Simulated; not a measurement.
# CuAu (R-3m): a series of runs

The runs below take CuAu through band structure, single point, equation of state, with PBEsol, LDA.

All numbers are computed with an electronic-structure code; they aren't measurements. Logs are shortened: lines on timing, memory, paths and dates and some standing lists are left out, and cuts for length are marked.

## (1) Starting point

The structure is trigonal, space group R-3m (No. 166). Conventional cell: a = 2.886 Å, b = 2.886 Å, c = 12.769 Å, α = 90.00°, β = 90.00°, γ = 120.00°. Around Au (site symmetry -3m) lie 6 Cu at 2.70 Å and 6 Au at 2.89 Å. Around Cu (site symmetry -3m) lie 6 Au at 2.70 Å and 6 Cu at 2.89 Å.

The cell comes from a database or a generator and needn't be the stable form of this composition.

## (2) Band structure, PBEsol

Input file input.yaml:

```yaml
crystal:
  lattice:
    - [1.4430568479, 0.8331492596, 4.2561707609]
    - [-1.4430568479, 0.8331492596, 4.2561707609]
    - [0.0, -1.6662985192, 4.2561707609]
  atoms:
    - { symbol: Au, position: [0.0, 0.0, 0.0] }
    - { symbol: Cu, position: [0.5, 0.5, 0.5] }
kpoints:
  mp_grid: { grid: [11, 11, 11] }
  band_path:
    path:
      - [0.0, 0.0, 0.0]
      - [0.5, 0.0, 0.0]
      - [0.5, 0.1922122767, -0.1922122767]
    npoints: 10
scf:
  occupations: { method: fermi_dirac, width: 0.05 }
hamiltonian:
  xc: pbesol
  pseudopotentials: { kind: all_electron, lapw: { basis_error: 0.001 } }
output:
  forces: true
  stress: true
  eigenvalues: true
```

Potentials or basis: all-electron LAPW, scalar-relativistic.

Started as:

```sh
dft run input.yaml --threads 1 --pin off --max-ram 3072MiB --backend cpu --events-out ev --progress --plain --runs-dir out
```

The program printed:

```text
Warning: RAYON_NUM_THREADS=1 ignored (pool sized by the plan → 1); use --threads N
LAPW: plane waves up to 8.468 Å⁻¹, error target 1.0e-3 eV per atom; small_component_spin mean_spin; Cu in spheres of 1.320 Å, 19 of its electrons in bands, Dirac shells []; Au in spheres of 1.383 Å, 43 of its electrons in bands, Dirac shells [] (how accurate: hamiltonian.pseudopotentials.lapw.basis_error, Limitations)
Engine: dft, x86_64-unknown-linux-gnu
Pseudopotentials: kind: all_electron
Pseudopotential: Au, LAPW, valence charge 43, lapw/all_electron/scalar/gaussian/Au, Koelling and Harmon's equation, gaussian nucleus
Pseudopotential: Cu, LAPW, valence charge 19, lapw/all_electron/scalar/gaussian/Cu, Koelling and Harmon's equation, gaussian nucleus
Functional definition: PBEsol
  exchange = pbesol_x
  correlation = pbesol_c
Crystal: 2 atoms, lattice volume = 30.703 Å³
Basis set: ecut = 273.2141459757666 eV, 299 PW (Γ), FFT grids on a1−a3, a2−a3, a3, exchange–correlation at level 2
Bands: 38, of which v1, the nominal top of the filled ones, is band 31 counted from 1 (30 counted from 0)
Symmetry: 12 space group operations
Space group: R-3m (ITA 166), of the structure as read, at distance tolerance 3.1e-5 Å
k-points: 146 of 1331
Non-local potential: Au, projectors of the file, none
Non-local potential: Cu, projectors of the file, none
Initial density: superposition of atomic densities (chi_scale 0.1, normalization cell, long waves kept (reshape's long-wave potential 0.01 eV rms))
Initial wavefunctions: plane waves of lowest kinetic energy (no species holds an atomic orbital)
Functional: x = pbesol(κ = 0.804, μ = 0.12345679012345678), c = pbesol(β = 0.046)
iter 1 solved again at ethr=4.03e-4 eV; its pass at ethr=1.00e-1 eV (dr2=2.50e-1 eV) is discarded
SCF iter   1: F=—  HF=-562081.553607 eV  |F-HF|=—  |Δ(HF+E_count)|=         —  Δρ=3.67e-2  dr2=2.51e-1  ethr=4.03e-4  ⟨swp⟩=2.5  Hψ=35386  notcnv=0
preconditioner: auto → LDOS  [metal: Δε(μ)=0.023 eV  Ē_g=12.831 eV  σ=0.050 eV  W_gap=0.11  n_scr=16 (ndim 8)  ℏωp=31.4 eV  f_vac=0.023  D(μ)=0.81/eV (n_scr^D=2)  β→1.0]
SCF iter   2: F=—  HF=-562083.989528 eV  |F-HF|=—  |Δ(HF+E_count)|=    2.44e0  Δρ=1.99e-2  dr2=1.84e-1  ethr=4.03e-4  ⟨swp⟩=3.0  Hψ=19304  notcnv=0  recentre
SCF iter   3: F=—  HF=-562080.510787 eV  |F-HF|=—  |Δ(HF+E_count)|=    3.48e0  Δρ=9.21e-3  dr2=1.92e-2  ethr=2.97e-4  ⟨swp⟩=3.0  Hψ=18387  notcnv=0
iter 4 solved again at ethr=2.52e-6 eV; its pass at ethr=3.10e-5 eV (dr2=1.56e-3 eV) is discarded
SCF iter   4: F=—  HF=-562080.481514 eV  |F-HF|=—  |Δ(HF+E_count)|=   2.93e-2  Δρ=2.29e-3  dr2=1.56e-3  ethr=2.52e-6  ⟨swp⟩=2.0  Hψ=27234  notcnv=0
SCF iter   5: F=—  HF=-562080.481512 eV  |F-HF|=—  |Δ(HF+E_count)|=   2.18e-6  Δρ=5.88e-4  dr2=1.23e-4  ethr=2.52e-6  ⟨swp⟩=2.0  Hψ=15952  notcnv=0
SCF iter   6: F=—  HF=-562080.481211 eV  |F-HF|=—  |Δ(HF+E_count)|=   3.01e-4  Δρ=1.44e-4  dr2=1.11e-5  ethr=1.98e-7  ⟨swp⟩=2.0  Hψ=15952  notcnv=0
SCF iter   7: F=—  HF=-562080.481210 eV  |F-HF|=—  |Δ(HF+E_count)|=   6.53e-7  Δρ=3.25e-5  dr2=3.98e-7  ethr=1.80e-8  ⟨swp⟩=2.0  Hψ=15958  notcnv=0
SCF iter   8: F=—  HF=-562080.481210 eV  |F-HF|=—  |Δ(HF+E_count)|=   5.05e-7  Δρ=1.32e-5  dr2=4.53e-8  ethr=6.41e-10  ⟨swp⟩=2.0  Hψ=15952  notcnv=0
SCF iter   9: F=-562080.481210 eV  HF=-562080.481210 eV  |F-HF|=1.75e-9  |Δ(HF+E_count)|=   2.99e-8  Δρ=1.52e-6  dr2=9.48e-10  ethr=7.30e-11  ⟨swp⟩=2.0  Hψ=15952  notcnv=0
SCF 1 converged in 9 iterations: F = -562080.481210 eV  dr2 = 9.48e-10
NSCF: frozen V_eff on 21 k-points
SCF converged after 9 iterations
Free energy (F): -562080.481210 eV
Harris-Foulkes:  -562080.481210 eV  (|F-HF|=1.75e-9)
Internal energy: -562080.473157 eV  (E = F + TS)
E sigma→0 (E₀):  -562080.477183 eV
Entropy (-TS):   -0.008052 eV (-4.026 meV/atom)
Fermi energy:    20.048536 eV
--- Per-component energies (eV) ---
  E_band       = -4362.202294
  E_kinetic    = 635064.164641
  E_xc         = -11574.094762
  E_electrostatic = -1185570.543036  (all electrons and nuclei)
  E_smearing   = -0.008052  (= −TS)
  E_closure    = 0.000000  (closes the sum)
  E_atoms      = -562072.315016  (free atoms, spherical and without spin; not in F)
  Σ components = -562080.481210   (vs F -562080.481210, Δ=0.00e0)
  Basis errors (estimates in eV, not in F): energy 2.6e-4 per atom: plane waves 2.2e-4 (1.2e-4 summed), levels above the bands 1.7e-127, relativity 1.1e-8, radial functions 3.9e-5, core shells 5.4e-8; eigenvalues (radial functions only) 2.6e-6; not estimated: angular momenta, meshes, grids; target (lapw.basis_error) 1.0e-3; muffin-tin radii Cu 1.320 Å, Au 1.383 Å
--- Forces (eV/Å), atoms counted from 1 ---
  atom   1  Au    -0.00000000    -0.00000000     0.00000000
  atom   2  Cu    -0.00000000    -0.00000000     0.00000000
  max |Σ_I F_I| component: 4.21e-30 eV/Å
--- Stress (GPa, compression-positive) ---
       -8.600494      -0.000000       0.000000
       -0.000000      -8.600494      -0.000000
        0.000000      -0.000000      -7.106194
  P = ⅓ Tr σ = -8.1024 GPa (-81.024 kbar)
--- Band table (eV; the first three rows and the last of 146) ---
  k-point 0: bands = ["-302.8256", "-302.8125", "-302.8125", "-302.7828", "-302.7828", "-91.8588", "-85.7104", "-58.7876", "-58.7794", "-58.7794", "-58.7620", "-58.7620", "-58.7434", "-58.7423", "-49.4095", "-49.3839", "-49.3839", "-37.1217", "-36.9966", "-36.9966", "10.5594", "13.6209", "15.3076", "15.3076", "16.3078", "16.3078", "17.3627", "17.8869", "17.8869", "18.5110", "18.5110", "19.9019", "24.6099", "34.4979", "35.9420", "35.9420", "37.3793", "40.0019"]
  k-point 1: bands = ["-302.8256", "-302.8125", "-302.8125", "-302.7828", "-302.7828", "-91.8587", "-85.7098", "-58.7876", "-58.7795", "-58.7794", "-58.7620", "-58.7620", "-58.7435", "-58.7422", "-49.4093", "-49.3853", "-49.3842", "-37.1202", "-37.0100", "-37.0000", "10.8135", "13.7674", "15.2101", "15.4638", "16.1064", "16.3164", "17.3945", "17.8388", "17.9163", "18.0500", "18.4668", "20.6742", "24.7269", "34.0132", "34.9831", "35.5501", "36.9394", "38.4942"]
  k-point 2: bands = ["-302.8256", "-302.8125", "-302.8125", "-302.7828", "-302.7828", "-91.8584", "-85.7081", "-58.7875", "-58.7796", "-58.7795", "-58.7620", "-58.7620", "-58.7437", "-58.7421", "-49.4088", "-49.3893", "-49.3853", "-37.1161", "-37.0459", "-37.0091", "11.5345", "14.1260", "15.0380", "15.6031", "15.8909", "16.3513", "17.4009", "17.5817", "17.7938", "17.9997", "18.3502", "21.8849", "25.2232", "30.9816", "34.7166", "34.7675", "35.9193", "36.9918"]
  k-point 145: bands = ["-302.8256", "-302.8125", "-302.8125", "-302.7828", "-302.7828", "-91.8587", "-85.7098", "-58.7876", "-58.7795", "-58.7794", "-58.7620", "-58.7620", "-58.7435", "-58.7422", "-49.4091", "-49.3853", "-49.3842", "-37.1212", "-37.0100", "-37.0001", "12.0793", "13.9412", "15.3158", "15.3642", "15.6154", "16.6170", "16.7726", "17.5455", "17.5948", "17.6083", "17.9826", "18.1068", "32.5367", "33.7915", "34.7654", "35.8779", "36.0338", "38.4358"]
```

Wall time 71 s (1 thread of Intel Xeon at 2.70GHz, shared host); peak memory 0.69 GiB.

Results:

- Free energy: -562080.4812 eV
- Pressure: -8.1 GPa
- Band gap along the path: none (metal or under the smearing width)

Levels at the corners of the path, in eV from the Fermi level:
```
point  band 27  band 28  band 29  band 30  band 31  band 32  band 33  band 34
    Γ    -2.69    -2.16    -2.16    -1.54    -1.54    -0.15     4.56    14.45
    L    -2.71    -2.30    -2.04    -1.71     0.05     0.98     5.40     6.80
   B1    -2.24    -2.20    -1.80    -1.69     2.36     2.60     3.49     3.93
```

Caveat: spin-orbit coupling is left out, which moves the levels of the heavy elements.

[end of part 1 of 2]
